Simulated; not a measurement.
Crystal: EuAl4.

```
Eu Al
1.0
    -2.16794    2.16794    5.59596
     2.16794   -2.16794    5.59596
     2.16794    2.16794   -5.59596
Eu Al
1 4
Direct
  0.99295 0.99888 0.99648
  0.39396 0.40061 0.01253
  0.60981 0.61820 0.00373
  0.25335 0.74926 0.50689
  0.75223 0.24729 0.49527
```

The cell is a database's computed one.

The cell isn't the ideal one: atoms moved at random, drawn with an rms of 0.05 Å.

A run of the program on this cell left the log below. Logs are shortened: lines on timing, memory, paths and dates and some standing lists are left out, and cuts for length are marked.

```text
Warning: RAYON_NUM_THREADS=2 ignored (pool sized by the plan → 2); use --threads N
basis.fft_grid_basis auto: the FFT boxes are laid along the combinations [[1, 0, 1], [0, 1, 1], [0, 0, 1]] of the cell's own vectors, 4.336, 4.336 and 6.381 Å long. The dense box has 30×30×45 points. Along the cell's own vectors, as sized, it would have 45×45×45, 2.25 times as many. basis.fft_grid_basis: typed keeps the cell's own vectors: state it where this run's energies or levels are differenced outside the engine with another run's, or held beside a run that keeps those vectors.
Engine: dft, aarch64-unknown-linux-gnu
Pseudopotentials: kind: paw
Pseudopotential: Eu, paw, valence charge 17, recommended cutoff 420 eV (normal), Eu.paw
Pseudopotential: Al, paw, valence charge 3, recommended cutoff 420 eV (normal), Al.paw
Functional definition: PBEsol
  exchange = pbesol_x
  correlation = pbesol_c
Crystal: 5 atoms, lattice volume = 105.203 Å³
Basis set: ecut = 420 eV, 2059 PW (Γ), FFT grids on a1+a3, a2+a3, a3, exchange–correlation on 60×60×90 points (8 copies of the dense FFT grid, shifted against one another)
Bands: 23, of which v1, the nominal top of the filled ones, is band 15 counted from 1 (14 counted from 0)
Symmetry: 1 space group operations
Space group: P1 (ITA 1), of the structure as read, at distance tolerance 4.7e-5 Å
Magnetic group: BNS 1.1 (UNI 1), of the structure as read, at distance tolerance 4.7e-5 Å
k-points: 365 of 729 (time reversal used)
Non-local potential: Eu, projectors of the file, l = 0: 3, l = 1: 2, l = 2: 2, l = 3: 3
Non-local potential: Al, projectors of the file, l = 0: 2, l = 1: 2, l = 2: 1
PAW form: soft (Blöchl's): semilocal exchange-correlation on the pseudo side does not see the compensation charge
PAW frozen core: Eu, regenerated for the run's functional, and the local potential with it (the file was generated under x = pbe(κ = 0.804, μ = 0.2195149727645171), c = pbe(β = 0.06672455060314922))
PAW frozen core: Al, regenerated for the run's functional, and the local potential with it (the file was generated under x = pbe(κ = 0.804, μ = 0.2195149727645171), c = pbe(β = 0.06672455060314922))
PAW one-centre angular grid: Eu, 590 points (default); XC on 64 Gauss nodes
PAW one-centre angular grid: Al, 110 points (default); XC on 64 Gauss nodes
Initial density: superposition of atomic densities (chi_scale 0.1, normalization cell)
Starting moments: Σ|m| = 7 μB on 1 of 5 sites
Initial wavefunctions: pseudopotential atomic-orbital guess
[... 20 lines left out ...]
Absolute magnetization: 7.1279 μB (∫|ρ↑−ρ↓|, with the PAW one-centre terms)
Spin contamination: 0.0766 ħ² per cell (⟨S²⟩ above its minimum at these occupations)
Per-site moments (μB) at R_I (Å): [(6.74865397789013, 1.338270578382316), (-0.005704905017614518, 1.0209306799326423), (-0.0068904945006199045, 1.0209306799326423), (-0.014416891729227155, 1.0805122303755044), (-0.014658135230285424, 1.087613174182893)]
Free energy (F): -10763.997842 eV
Harris-Foulkes:  -10763.997842 eV  (|F-HF|=8.64e-9)
Internal energy: -10763.980828 eV  (E = F + TS)
E sigma→0 (E₀):  -10763.989335 eV
Entropy (-TS):   -0.017014 eV (-3.403 meV/atom)
Fermi energy:    8.469797 eV
--- Per-component energies (eV) ---
  E_band       = -7.170194
  E_kinetic    = 443.959757
  E_local      = -2470.594178  (includes V_loc(G=0)·N_el)
  E_nonlocal   = 511.137468
  E_hartree    = 1030.386530
  E_xc         = -333.618963
  E_vxc        = -319.049870  (∫ρ·V_xc dr)
  E_paw        = -8102.975687  (= ΣΔE_a)
  E_vpaw       = -233.391099  (= ΣTr[D̂ρ^β])
  E_aug_tail   = -0.000010  (compensation charges beyond the density's cutoff)
  E_ewald      = -1842.939132
  E_core_change = 0.663387  (= ΣΔE_core)
  E_smearing   = -0.017014  (= −TS)
  E_closure    = 0.000000  (closes the sum)
  Σ components = -10763.997842   (vs F -10763.997842, Δ=0.00e0)
--- Forces (eV/Å), atoms counted from 1 ---
  atom   1  Eu     0.07748017     0.09127062     0.07706500
  atom   2  Al    -0.15469515    -0.09677468    -0.58976147
  atom   3  Al    -0.20323317     0.11769790     0.38391222
  atom   4  Al     0.09261924    -0.17249896     0.19064778
  atom   5  Al     0.18782973     0.06029905    -0.06187010
  max |Σ_I F_I| component: 6.57e-6 eV/Å
--- Stress (GPa, compression-positive) ---
       -2.579237       0.024186       0.160948
        0.024186      -1.785480      -0.302003
        0.160948      -0.302003      -0.685678
  P = ⅓ Tr σ = -1.6835 GPa (-16.835 kbar)
--- Band table (eV; the first three rows and the last of 730) ---
  k-point 0 ↑: bands = ["-32.8860", "-11.6723", "-11.6015", "-11.5980", "-1.1236", "3.5918", "3.7266", "6.1470", "6.1612", "7.0910", "7.5431", "7.7724", "7.7879", "7.9865", "7.9892", "7.9897", "7.9946", "8.2730", "9.0158", "9.0988", "9.1564", "10.7978", "11.4799"]
  k-point 1 ↑: bands = ["-32.8854", "-11.6694", "-11.6134", "-11.6089", "-0.9190", "3.6485", "3.7677", "5.1403", "6.0010", "7.0626", "7.4495", "7.8310", "7.8974", "7.9828", "7.9876", "7.9908", "8.0024", "8.3281", "8.8880", "9.5060", "9.7879", "10.9241", "12.0334"]
  k-point 2 ↑: bands = ["-32.8838", "-11.6625", "-11.6423", "-11.6353", "-0.3293", "3.4802", "4.0252", "4.0775", "5.8411", "6.4519", "6.5481", "7.9409", "7.9634", "7.9689", "7.9724", "7.9838", "8.0128", "8.0507", "9.6578", "10.4921", "10.8304", "10.8854", "11.0755"]
  k-point 364 ↓: bands = ["-29.8615", "-9.4463", "-9.4108", "-9.3918", "0.2947", "2.6243", "3.7686", "4.8130", "5.5342", "6.6787", "6.8598", "9.2453", "10.0694", "10.9768", "11.2463", "11.5343", "12.0404", "12.3972", "12.4485", "12.5641", "12.6047", "12.6969", "12.8186"]
```

Write the input and the command behind it.

Single point with PBEsol, collinear spin, ferromagnetic start. The files as run (others can give the same):

input.yaml
```yaml
crystal:
  lattice:
    - [-2.16793605, 2.16793605, 5.59596076]
    - [2.16793605, -2.16793605, 5.59596076]
    - [2.16793605, 2.16793605, -5.59596076]
  atoms:
    - { symbol: Eu, position: [-0.007048, -0.001119, -0.003522], spin: 7.0 }
    - { symbol: Al, position: [0.393956, 0.400615, 0.012535] }
    - { symbol: Al, position: [0.609812, 0.618204, 0.003727] }
    - { symbol: Al, position: [0.253348, 0.749259, 0.506895] }
    - { symbol: Al, position: [0.752229, 0.247289, 0.495267] }
hamiltonian:
  xc: pbesol
  pseudopotentials: { kind: paw }
magnetization:
  spin_polarized: true
kpoints:
  mp_grid: { grid: [9, 9, 9] }
scf:
  occupations: { method: fermi_dirac, width: 0.05 }
output:
  forces: true
  stress: true
  eigenvalues: true
```

Potentials or basis: built-in PAW.
Launch:
```console
$ dft run input.yaml --threads 2 --pin off --max-ram 5632MiB --backend cpu --events-out ev --progress --plain --runs-dir out
```

Caveat: spin-orbit coupling is left out, which moves the levels of the heavy elements; without U or exact exchange the f levels are misplaced, which can close gaps and shift moments and volumes; the PAW data sets come from PBE, with cores solved anew for the run's functional, which leaves a small shift of forces and pressure.

Run time: the PBEsol single point behind this (5 atoms in its input) needed 2 min on 2 threads of Arm Neoverse V2, with a peak memory of 1.4 GiB. The host was shared with other jobs. The program was a development build.
